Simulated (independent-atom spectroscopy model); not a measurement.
## Microprobe k-ratios of HfGeO₄

Material: HfGeO₄, density 8.434 g/cm³ (from a cell in the Crystallography Open Database). Simulated microprobe data: single-scattering Monte Carlo (8000 tracks, Dirac elastic cross sections, Joy-Luo stopping), k-ratios against notional pure-element standards, absorption on the way out, no fluorescence or Coster-Kronig feeding. H to Be give no line. Absorption of lines under 1 keV comes from tables that are poor there, so their k-ratios are uncertain by tens of per cent; lines near an edge of the matrix are ill-defined too.

Beam 5 keV at normal incidence, take-off angle 40°.

| line | mass share (%) | k-ratio | k / mass fraction | escaping fraction | mean depth (nm) |
| --- | --- | --- | --- | --- | --- |
| Hf Mα | 56.7 | 0.434 | 0.77 | 0.92 | 33 |
| Ge Lα | 23.0 | 0.225 | 0.98 | 0.90 | 35 |
| O Kα | 20.3 | 0.237 | 1.17 | 0.74 | 39 |

Run: 0.21 s of CPU time on 1 thread of Intel(R) Xeon(R) Processor @ 2.60GHz (shared host), peak memory 0.87 GiB. The time includes the standards where they had not yet been cached.
